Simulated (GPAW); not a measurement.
**TePtSe in GPAW: convergence with plane-wave cutoff (eV)**

TePtSe:

```
Pt Te Se
1.0
     3.90767    0.00000    0.00000
    -1.95383    3.38414    0.00000
     0.00000    0.00000    5.34241
Pt Te Se
1 1 1
Direct
  0.33333 0.66667 0.99249
  0.00000 0.00000 0.25261
  0.66667 0.33333 0.75490
```

The cell comes from a database or a generator and needn't be the stable form of this composition.

```yaml
Program: GPAW 26.7.0
Task: convergence study
Functional: PBE
Potentials_or_basis: GPAW PAW data sets (gpaw-data 1.2.1)
Cutoff: 200 eV
Basis: pw
k_mesh: 6 × 6 × 4
Occupations: fermi-dirac, width 0.05 eV
Spin: no spin polarisation
```

These are the settings of the first run; the series varies plane-wave cutoff (eV), with any setting tied to it.

Hardware: 1 thread of Arm Neoverse V1, with other jobs on the host.

| plane-wave cutoff (eV) | energy less the tightest run, at zero smearing (meV/atom) | pressure (GPa) | largest force (eV/Å) | SCF cycles | CPU time (s) | peak memory (GiB) |
| --- | --- | --- | --- | --- | --- | --- |
| 200 | 395.61 | -0.31 | 0.210 | 11 | 8.6 | 0.13 |
| 250 | 257.88 | -1.69 | 0.217 | 11 | 9.2 | 0.14 |
| 300 | 128.35 | -1.23 | 0.222 | 11 | 11 | 0.14 |
| 350 | 52.26 | 0.05 | 0.218 | 11 | 16 | 0.15 |
| 400 | 18.96 | 0.97 | 0.229 | 11 | 15 | 0.16 |
| 500 | 2.43 | 1.59 | 0.228 | 11 | 26 | 0.17 |
| 600 | 0.57 | 1.67 | 0.228 | 11 | 32 | 0.19 |
| 800 | 0.14 | 1.68 | 0.228 | 11 | 48 | 0.23 |
| 1000 | 0.00 | 1.68 | 0.228 | 11 | 64 | 0.27 |

Against the tightest run, the energy stays within 1 meV/atom from 600 on; the pressure stays within 0.1 GPa from 500 on; the largest force stays within 0.005 eV/Å from 400 on. The tightest run that finished is the yardstick and may itself not be fully converged.

The run has no spin-orbit coupling, so splittings on Pt, Te are missing.
